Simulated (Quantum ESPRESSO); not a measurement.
# CaF2 (P4/mmm) in Quantum ESPRESSO: convergence with SCF threshold

Aim: find how far SCF threshold must go before the results for CaF2 settle, at PBEsol. This setting moves, with any that are tied to it; all else stays.

Program: Quantum ESPRESSO 7.5. These are calculated values, not measurements. Logs are shortened: lines on timing, memory, paths and dates and some standing lists are left out, and cuts for length are marked.

## Step 1: The structure

Symmetry: P4/mmm, No. 123, tetragonal system. Conventional cell: a = 3.750 Å, b = 3.750 Å, c = 3.023 Å, α = 90.00°, β = 90.00°, γ = 90.00°. Ca (site symmetry 4/mmm) has 8 F at 2.41 Å as nearest neighbours. Around F (site symmetry mmm) lie 4 Ca at 2.41 Å and 4 F at 2.65 Å.

The cell comes from a database or a generator and needn't be the stable form of this composition.

## Step 2: With SCF threshold 0.001 Ry

Contents of pw.in:

```
&CONTROL
  calculation = 'scf'
  prefix = 'pwscf'
  outdir = './tmp'
  pseudo_dir = './pseudo'
  tprnfor = .true.
  tstress = .true.
  disk_io = 'nowf'
/
&SYSTEM
  ibrav = 0
  nat = 3
  ntyp = 2
  ecutwfc = 84
  nbnd = 19
  occupations = 'smearing'
  smearing = 'mp'
  degauss = 0.00367493
/
&ELECTRONS
  conv_thr = 0.001
  electron_maxstep = 120
  mixing_beta = 0.5
/
ATOMIC_SPECIES
Ca    40.0780 Ca.upf
F     18.9984 F.upf
CELL_PARAMETERS angstrom
   3.7495730000    0.0000000000    0.0000000000
   0.0000000000    3.7495730000    0.0000000000
   0.0000000000    0.0000000000    3.0228940000
ATOMIC_POSITIONS crystal
Ca     0.0000000000    0.0000000000    0.5000000000
F      0.5000000000    0.0000000000    0.0000000000
F      0.0000000000    0.5000000000    0.0000000000
K_POINTS automatic
7 7 9 0 0 0
```

Potentials or basis: PseudoDojo 0.4.1 SR PBEsol standard.

Launch:

```
$ OMP_NUM_THREADS=1 pw.x -in pw.in > pw.out
```

pw.out:

```text
This program is part of the open-source Quantum ESPRESSO suite
     for quantum simulation of materials; please cite
         "P. Giannozzi et al., J. Phys.:Condens. Matter 21 395502 (2009);
         "P. Giannozzi et al., J. Phys.:Condens. Matter 29 465901 (2017);
         "P. Giannozzi et al., J. Chem. Phys. 152 154105 (2020);
     in publications or presentations arising from this work. More details at

     Message from routine setup:
     using ibrav=0 with symmetry is DISCOURAGED, use correct ibrav instead

     G-vector sticks info
     --------------------
     sticks:   dense  smooth     PW     G-vecs:    dense   smooth      PW
     Sum        1353    1353    385                29905    29905    4665

     Using Slab Decomposition

     bravais-lattice index     =            0
     lattice parameter (alat)  =       7.0857  a.u.
     unit-cell volume          =     286.8026 (a.u.)^3
     number of atoms/cell      =            3
     number of atomic types    =            2
     number of electrons       =        24.00
     number of Kohn-Sham states=           19
     kinetic-energy cutoff     =      84.0000  Ry
     charge density cutoff     =     336.0000  Ry
     scf convergence threshold =      1.0E-03
     mixing beta               =       0.5000
     number of iterations used =            8  plain     mixing
     Exchange-correlation= PBESOL
                           (   1   4  10   8   0   0   0)

     celldm(1)=   7.085666  celldm(2)=   0.000000  celldm(3)=   0.000000
     celldm(4)=   0.000000  celldm(5)=   0.000000  celldm(6)=   0.000000

     crystal axes: (cart. coord. in units of alat)
               a(1) = (   1.000000   0.000000   0.000000 )
               a(2) = (   0.000000   1.000000   0.000000 )
               a(3) = (   0.000000   0.000000   0.806197 )

     reciprocal axes: (cart. coord. in units 2 pi/alat)
               b(1) = (  1.000000  0.000000  0.000000 )
               b(2) = (  0.000000  1.000000  0.000000 )
               b(3) = (  0.000000  0.000000  1.240392 )

     PseudoPot. # 1 for Ca read from file:
     Ca.upf
     Pseudo is Norm-conserving + core correction, Zval = 10.0
     Generated using ONCVPSP code by D. R. Hamann
     Using radial grid of 1746 points,  6 beta functions with:
                l(1) =   0
                l(2) =   0
                l(3) =   1
                l(4) =   1
                l(5) =   2
                l(6) =   2

     PseudoPot. # 2 for F  read from file:
     F.upf
     Pseudo is Norm-conserving + core correction, Zval =  7.0
     Generated using ONCVPSP code by D. R. Hamann
     Using radial grid of  832 points,  5 beta functions with:
                l(1) =   0
                l(2) =   0
                l(3) =   1
                l(4) =   1
                l(5) =   2

     atomic species   valence    mass     pseudopotential
     Ca               10.00    40.07800     Ca( 1.00)
     F                 7.00    18.99840     F ( 1.00)

     16 Sym. Ops., with inversion, found

   Cartesian axes

     site n.     atom                  positions (alat units)
         1        Ca     tau(   1) = (   0.0000000   0.0000000   0.4030984  )
         2        F      tau(   2) = (   0.5000000   0.0000000   0.0000000  )
         3        F      tau(   3) = (   0.0000000   0.5000000   0.0000000  )

     number of k points=    50  Methfessel-Paxton smearing, width (Ry)=  0.0037
                       cart. coord. in units 2pi/alat
        k(    1) = (   0.0000000   0.0000000   0.0000000), wk =   0.0045351
        k(    2) = (   0.0000000   0.0000000   0.1378213), wk =   0.0090703
        k(    3) = (   0.0000000   0.0000000   0.2756426), wk =   0.0090703
        k(    4) = (   0.0000000   0.0000000   0.4134639), wk =   0.0090703
        k(    5) = (   0.0000000   0.0000000   0.5512853), wk =   0.0090703
        k(    6) = (   0.0000000   0.1428571   0.0000000), wk =   0.0181406
[... 42 lines left out ...]
        k(   49) = (   0.4285714   0.4285714   0.4134639), wk =   0.0362812
        k(   50) = (   0.4285714   0.4285714   0.5512853), wk =   0.0362812

     Dense  grid:    29905 G-vectors     FFT dimensions: (  45,  45,  36)

     Initial potential from superposition of free atoms

     starting charge      23.9953, renormalised to      24.0000
     Starting wfcs are   13 randomized atomic wfcs +    6 random wfcs

     Self-consistent Calculation

     iteration #  1     ecut=    84.00 Ry     beta= 0.50
     Davidson diagonalization with overlap
     ethr =  1.00E-02,  avg # of iterations =  7.6

     total energy              =    -175.90566183 Ry
     estimated scf accuracy    <       0.29537918 Ry

     iteration #  2     ecut=    84.00 Ry     beta= 0.50
     Davidson diagonalization with overlap
     ethr =  1.23E-03,  avg # of iterations =  2.3

     total energy              =    -175.98705971 Ry
     estimated scf accuracy    <       0.05568904 Ry

     iteration #  3     ecut=    84.00 Ry     beta= 0.50
     Davidson diagonalization with overlap
     ethr =  2.32E-04,  avg # of iterations =  2.1

     total energy              =    -175.99730950 Ry
     estimated scf accuracy    <       0.00393015 Ry

     iteration #  4     ecut=    84.00 Ry     beta= 0.50
     Davidson diagonalization with overlap
     ethr =  1.64E-05,  avg # of iterations =  3.6

     End of self-consistent calculation

          k = 0.0000 0.0000 0.0000 (  3757 PWs)   bands (ev):

   -33.7127 -16.7625 -16.1131 -14.7361 -14.7361 -14.4644   1.2753   1.2753
     2.1563   2.5349   3.0280   3.0280   8.6874   9.9594  11.1935  11.8972
    12.6595  12.6595  18.9403

          k = 0.0000 0.0000 0.1378 (  3749 PWs)   bands (ev):

   -33.6992 -16.8475 -16.0962 -14.7195 -14.7195 -14.4327   1.2008   1.2008
     1.9016   2.3381   3.0282   3.0282   9.0536  10.3587  11.4377  11.9554
    12.7377  12.7377  19.0379

          k = 0.0000 0.0000 0.2756 (  3721 PWs)   bands (ev):

   -33.6645 -17.0571 -16.0529 -14.6773 -14.6773 -14.3539   1.0084   1.0084
     1.3273   1.8794   3.0378   3.0378  10.0084  11.4423  12.0142  12.1079
    12.9372  12.9372  19.2156

          k = 0.0000 0.0000 0.4135 (  3728 PWs)   bands (ev):

   -33.6247 -17.2870 -16.0031 -14.6286 -14.6286 -14.2659   0.7588   0.7864
     0.7864   1.4107   3.0607   3.0607  11.1693  12.2915  12.6120  13.0409
    13.1690  13.1690  18.9815

          k = 0.0000 0.0000 0.5513 (  3736 PWs)   bands (ev):

   -33.5984 -17.4329 -15.9701 -14.5963 -14.5963 -14.2088   0.4216   0.6410
     0.6410   1.1280   3.0807   3.0807  12.0025  12.4182  12.9758  13.3251
    13.3251  14.9434  17.2581

          k = 0.0000 0.1429 0.0000 (  3735 PWs)   bands (ev):

   -33.7099 -16.8037 -16.2292 -14.7335 -14.5593 -14.4604   1.2264   1.3361
     2.1391   2.4853   2.8248   2.9178   8.8829  10.3075  11.3345  11.8983
    12.6714  12.8367  18.1410

          k = 0.0000 0.1429 0.1378 (  3742 PWs)   bands (ev):

   -33.6965 -16.8653 -16.2100 -14.7171 -14.6101 -14.3969   1.1637   1.2631
     1.9112   2.3014   2.8552   2.9196   9.2383  10.6555  11.5287  11.9359
    12.7500  12.9100  18.1936

          k = 0.0000 0.1429 0.2756 (  3735 PWs)   bands (ev):

   -33.6621 -17.0320 -16.1505 -14.6751 -14.6473 -14.3234   0.9951   1.0730
     1.4081   1.8817   2.9056   2.9351  10.1715  11.5722  12.0095  12.0374
    12.9445  13.1213  18.3064
[... 223 lines left out ...]
          k = 0.4286 0.4286 0.0000 (  3728 PWs)   bands (ev):

   -33.6845 -17.0328 -17.0093 -14.4244 -14.0324 -14.0218  -0.0520   0.6911
     2.0233   2.0409   2.4560   3.4901  10.6233  11.3250  13.2462  13.6287
    13.6345  14.8320  15.9808

          k = 0.4286 0.4286 0.1378 (  3721 PWs)   bands (ev):

   -33.6721 -16.9752 -16.9477 -14.5365 -14.0859 -14.0853   0.0749   0.7545
     1.9483   1.9560   2.4920   3.4998  10.9021  11.1948  12.9767  13.1630
    13.4914  15.3037  16.3729

          k = 0.4286 0.4286 0.2756 (  3743 PWs)   bands (ev):

   -33.6404 -16.8184 -16.7767 -14.7958 -14.2635 -14.2478   0.3833   0.9220
     1.7680   1.7690   2.5648   3.5244  10.8439  11.6842  12.3876  12.4331
    13.2147  16.0932  17.2585

          k = 0.4286 0.4286 0.4135 (  3730 PWs)   bands (ev):

   -33.6041 -16.6162 -16.5445 -15.0492 -14.5044 -14.4866   0.7164   1.1268
     1.5741   1.5844   2.6355   3.5527  10.4289  11.8245  11.8492  12.7151
    12.9189  16.8786  17.9861

          k = 0.4286 0.4286 0.5513 (  3727 PWs)   bands (ev):

   -33.5801 -16.4673 -16.3557 -15.1728 -14.6994 -14.6954   0.9328   1.2709
     1.4437   1.4752   2.6782   3.5714  10.1453  11.4961  11.5475  12.7252
    13.4458  17.5532  18.6415

     the Fermi energy is     6.2335 ev

!    total energy              =    -175.99760966 Ry
     estimated scf accuracy    <       0.00006409 Ry
     smearing contrib. (-TS)   =       0.00000000 Ry
     internal energy E=F+TS    =    -175.99760966 Ry

     The total energy is F=E-TS. E is the sum of the following terms:
     one-electron contribution =     -69.19561450 Ry
     hartree contribution      =      46.61211082 Ry
     xc contribution           =     -36.37321029 Ry
     ewald contribution        =    -117.04089569 Ry

     convergence has been achieved in   4 iterations

     Forces acting on atoms (cartesian axes, Ry/au):

     atom    1 type  1   force =     0.00000000    0.00000000    0.00000000
     atom    2 type  2   force =     0.00000000    0.00000000    0.00000000
     atom    3 type  2   force =     0.00000000    0.00000000    0.00000000

     Total force =     0.000000     Total SCF correction =     0.000000

     Computing stress (Cartesian axis) and pressure

          total   stress  (Ry/bohr**3)                   (kbar)     P=      -28.89
  -0.00018237   0.00000000   0.00000000          -26.83        0.00        0.00
   0.00000000  -0.00018237   0.00000000            0.00      -26.83        0.00
   0.00000000   0.00000000  -0.00022439            0.00        0.00      -33.01

=------------------------------------------------------------------------------=
   JOB DONE.
=------------------------------------------------------------------------------=
```

It took 27 s on 1 thread of Arm Neoverse V1, shared host; peak memory 0.11 GiB.

What came out:

| Quantity | Value |
| --- | --- |
| Free energy | -2394.5695 eV |
| Pressure | -2.9 GPa |
| Band gap on the k mesh | 5.12 eV, indirect (least direct gap 5.66 eV) |

## Step 3: With SCF threshold 0.0001 Ry

Changes to pw.in since step 2:

```diff
@@ -20,3 +20,3 @@
 &ELECTRONS
-  conv_thr = 0.001
+  conv_thr = 0.0001
   electron_maxstep = 120
```

Potentials or basis: PseudoDojo 0.4.1 SR PBEsol standard.

Launch:

```
$ OMP_NUM_THREADS=1 pw.x -in pw.in > pw.out
```

It took 27 s on 1 thread of Arm Neoverse V1, shared host; peak memory 0.11 GiB.

What came out:

* Free energy: -2394.5695 eV
* Pressure: -2.9 GPa
* Band gap on the k mesh: 5.12 eV, indirect (least direct gap 5.66 eV)

## Step 4: With SCF threshold 1e-05 Ry

Changes to pw.in since step 3:

```diff
@@ -20,3 +20,3 @@
 &ELECTRONS
-  conv_thr = 0.0001
+  conv_thr = 1d-05
   electron_maxstep = 120
```

Launch:

```
$ OMP_NUM_THREADS=1 pw.x -in pw.in > pw.out
```

Wall time 36 s (1 thread of Arm Neoverse V1, shared host); peak memory 0.11 GiB.

What came out:

```
Free energy            : -2394.5697 eV
Pressure               : -4.6 GPa
Band gap on the k mesh : 5.10 eV, indirect (least direct gap 5.65 eV)
```

## Step 5: With SCF threshold 1e-06 Ry

Changes to pw.in since step 4:

```diff
@@ -20,3 +20,3 @@
 &ELECTRONS
-  conv_thr = 1d-05
+  conv_thr = 1d-06
   electron_maxstep = 120
```

Launch:

```
$ OMP_NUM_THREADS=1 pw.x -in pw.in > pw.out
```

Run time: 41 s. Hardware: 1 thread of Arm Neoverse V1, shared host; peak memory 0.11 GiB.

Results:

```yaml
Free_energy: -2394.5697 eV
Pressure: -4.1 GPa
Band_gap_on_the_k_mesh: 5.11 eV, indirect (least direct gap 5.66 eV)
```

## Step 6: With SCF threshold 1e-07 Ry

Changes to pw.in since step 5:

```diff
@@ -20,3 +20,3 @@
 &ELECTRONS
-  conv_thr = 1d-06
+  conv_thr = 1d-07
   electron_maxstep = 120
```

Potentials or basis: PseudoDojo 0.4.1 SR PBEsol standard.

Launch:

```
$ OMP_NUM_THREADS=1 pw.x -in pw.in > pw.out
```

It took 41 s on 1 thread of Arm Neoverse V1, shared host; peak memory 0.11 GiB.

The run converged. Its results:

```
Free energy            : -2394.5697 eV
Pressure               : -4.1 GPa
Band gap on the k mesh : 5.11 eV, indirect (least direct gap 5.66 eV)
```

## Step 7: With SCF threshold 1e-08 Ry

Changes to pw.in since step 6:

```diff
@@ -20,3 +20,3 @@
 &ELECTRONS
-  conv_thr = 1d-07
+  conv_thr = 1d-08
   electron_maxstep = 120
```

Launch:

```
$ OMP_NUM_THREADS=1 pw.x -in pw.in > pw.out
```

It took 46 s on 1 thread of Arm Neoverse V1, shared host; peak memory 0.11 GiB.

The run converged. Its results:

* Free energy: -2394.5697 eV
* Pressure: -4.1 GPa
* Band gap on the k mesh: 5.11 eV, indirect (least direct gap 5.66 eV)

## Step 8: With SCF threshold 1e-10 Ry

Changes to pw.in since step 7:

```diff
@@ -20,3 +20,3 @@
 &ELECTRONS
-  conv_thr = 1d-08
+  conv_thr = 1d-10
   electron_maxstep = 120
```

Launch:

```
$ OMP_NUM_THREADS=1 pw.x -in pw.in > pw.out
```

Run time: 55 s. Hardware: 1 thread of Arm Neoverse V1, shared host; peak memory 0.11 GiB.

Results (log left out):

| Quantity | Value |
| --- | --- |
| Free energy | -2394.5697 eV |
| Pressure | -4.1 GPa |
| Band gap on the k mesh | 5.11 eV, indirect (least direct gap 5.66 eV) |

## Step 9: With SCF threshold 1e-12 Ry

Changes to pw.in since step 8:

```diff
@@ -20,3 +20,3 @@
 &ELECTRONS
-  conv_thr = 1d-10
+  conv_thr = 1d-12
   electron_maxstep = 120
```

Potentials or basis: PseudoDojo 0.4.1 SR PBEsol standard.

Launch:

```
$ OMP_NUM_THREADS=1 pw.x -in pw.in > pw.out
```

Wall time 60 s (1 thread of Arm Neoverse V1, shared host); peak memory 0.11 GiB.

The run converged. Its results:

```yaml
Free_energy: -2394.5697 eV
Pressure: -4.1 GPa
Band_gap_on_the_k_mesh: 5.11 eV, indirect (least direct gap 5.66 eV)
```

## Step 10: Result

| SCF threshold | energy less the tightest run, at zero smearing (meV/atom) | pressure (GPa) | gap on the mesh (eV) | SCF cycles | CPU time (s) | peak memory (GiB) |
| --- | --- | --- | --- | --- | --- | --- |
| 0.001 Ry | 0.09 | -2.89 | 5.116 | 4 | 27 | 0.11 |
| 0.0001 Ry | 0.09 | -2.89 | 5.116 | 4 | 27 | 0.11 |
| 1e-05 Ry | 0.01 | -4.58 | 5.104 | 6 | 36 | 0.11 |
| 1e-06 Ry | 0.00 | -4.11 | 5.112 | 7 | 41 | 0.11 |
| 1e-07 Ry | 0.00 | -4.11 | 5.112 | 7 | 41 | 0.11 |
| 1e-08 Ry | 0.00 | -4.13 | 5.111 | 8 | 46 | 0.11 |
| 1e-10 Ry | 0.00 | -4.14 | 5.111 | 10 | 55 | 0.11 |
| 1e-12 Ry | 0.00 | -4.14 | 5.111 | 11 | 60 | 0.11 |

Against the tightest run, the energy stays within 1 meV/atom from 0.001 Ry on; the pressure stays within 0.1 GPa from 1e-06 Ry on; the gap on the mesh stays within 0.01 eV from 0.001 Ry on. The tightest run that finished is the yardstick and may itself not be fully converged.

Caveats: this smearing can shift energies of a crystal with a gap; an odd mesh through Γ misses points on the zone boundary, where band edges often lie.
